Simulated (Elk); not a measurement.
Runs of Elk 11.2.3 (patched build) on AlN. The structure is cubic, space group F-43m (No. 216). The conventional cell has a = 4.368 Å, b = 4.368 Å, c = 4.368 Å, α = 90.00°, β = 90.00°, γ = 90.00°. Al (site symmetry -43m) is surrounded by 4 N at 1.89 Å. N (site symmetry -43m) has 4 Al at 1.89 Å as nearest neighbours. Measurements of this composition are mostly on another form, of space group No. 186.

```tsv
task	level	potentials or basis	tasks	muffin-tin radii	gmaxvr	lmaxapw	nxlo	rgkmax	gap on the mesh (eV)	V0 of scaled cells (Å³/atom)	B0 (GPa)
single point	PBEsol	APW+lo converged	[0, 33, 43, 53]	N 1.5, Al 1.83 bohr	20	10	2	10	3.19	-	-
band structure	PBEsol	APW+lo	[0, 21]	Al 1.83, N 1.5 bohr	14	9	-	8	3.19	-	-
band structure	LDA	APW+lo	[0, 21]	Al 1.83, N 1.5 bohr	14	9	-	8	3.24	-	-
equation of state	PBEsol	APW+lo converged	-	N 1.5, Al 1.83 bohr	20	10	2	10	-	(a)	(b)
band structure	TB-mBJ	APW+lo	[0, 21]	Al 1.83, N 1.5 bohr	14	9	-	8	4.84	-	-
single point	PBE	APW+lo converged	[0, 33, 43, 53]	N 1.5, Al 1.83 bohr	20	10	2	10	3.32	-	-
equation of state	LDA	APW+lo converged	-	Al 1.83, N 1.5 bohr	20	10	2	10	-	10.24	210
band structure	PBE	APW+lo	[0, 21]	Al 1.83, N 1.5 bohr	14	9	-	8	3.32	-	-
```

Alike in all rows: no spin polarisation; cell as given; k mesh 10 × 10 × 10; smearing fermi-dirac 0.05 eV.

Fill in the values left out.

(a) 10.48; (b) 200.

Caveats: this is a model potential without an energy functional, so only levels have meaning (some runs).

A k mesh can miss the band edges.

Not every run made on this cell is shown here.

Timing: 8 timed runs behind this (inputs of 2 atoms) needed 40 s to 28 min of wall time each (median 2 min), on 2 to 4 threads of various AMD EPYC, Arm Neoverse and Intel Xeon processors. Of these: LDA band structure, 40 s on 2 threads; PBEsol band structure, 45 s on 2 threads; TB-mBJ band structure, 2 min on 2 threads; LDA equation of state, 28 min on 2 threads. This isn't a like-for-like benchmark. The hosts were shared, so the times are rough.
